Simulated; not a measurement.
Point defect: Si on an Al site in AlGaN2

The calculation used DFT PBE, scalar-relativistic, plane waves, PAW. Settings: 420 eV cutoff, 2×2×2 k-mesh, Gaussian smearing of 0.01 eV, collinear spin in charge 0 alone.

Host crystal, relaxed:

```
CELL_PARAMETERS angstrom
3.16827 0.00000 0.00000
0.00000 3.16827 0.00000
0.00000 0.00000 4.46314
ATOMIC_POSITIONS crystal
Al 0.50000 0.50000 0.50000
Ga 0.00000 0.00000 0.00000
N 0.50000 0.00000 0.73827
N 0.00000 0.50000 0.26173
```

Supercell of 32 atoms, rows in host cell vectors: 2 0 -1; -2 0 -1; 0 2 1. Atoms relax at the host's cell, keeping the symmetry that the supercell leaves at the site. The cell is small, so energies carry finite-size errors of tenths of an eV. The host's Kohn–Sham gap is 2.65 eV. Atoms are taken from and returned to the elements' standard states. Charged cells are corrected for image charges with the computed static dielectric tensor (mean 9.6) and aligned with the host's potential at far atoms (alignment terms reach 0.14 eV; the program doubts the alignment in some charges, where it is up to 0.14 eV). No band-filling term is added, and the Fermi level counts from the host's valence band top.

Starting moments were lost in some runs.

Defect: Si on an Al site set at (0.500, 0.500, 0.500) of the host cell. Before relaxation its nearest neighbours are 4 N at 1.91 Å.

```json
{"charge": "+1", "E_f at the valence band top (eV)": "-1.14", "over the neutral state (eV)": "-2.86", "moment (μB)": "0.00", "largest move (Å)": "0.11", "atoms near the site": "4 N at 1.80 Å"}
{"charge": "0", "E_f at the valence band top (eV)": "1.72", "over the neutral state (eV)": "0.00", "moment (μB)": "0.00", "largest move (Å)": "0.11", "atoms near the site": "4 N at 1.80 Å"}
{"charge": "-1", "E_f at the valence band top (eV)": "6.36", "over the neutral state (eV)": "4.64", "moment (μB)": "0.00", "largest move (Å)": "0.12", "atoms near the site": "4 N at 1.79 Å"}
```

Among the charges computed the stable one is +1 at the valence band top and stays so across the gap. In charge 0, -1 the extra carrier would gain by moving to a band edge of the host, so it isn't bound in the gap. In charge 0, -1 the cell has partly filled bands: a level of the defect may be part filled, the carrier may sit in the host's bands, or levels may cross between the k points, so transitions that involve it are doubtful.

Timing: 8 of the runs behind this needed 1.4 to 57 s of wall time each (median 7.8 s), on 1 to 4 threads of Intel Xeon Platinum 8375C (Ice Lake) or Intel Xeon at 2.7 GHz (where recorded). Of these: PBE single point, 4.9 s on 4 threads; PBE relaxation (3 runs), 11 to 57 s each on 4 threads. Launch command of the longest: `dft run input.yaml --threads 4 --pin off --max-ram 10240MiB --backend cpu --events-out ev --progress --plain --runs-dir out`. This isn't a like-for-like benchmark. Some machines were shared, so the times are rough. The program was a development build.
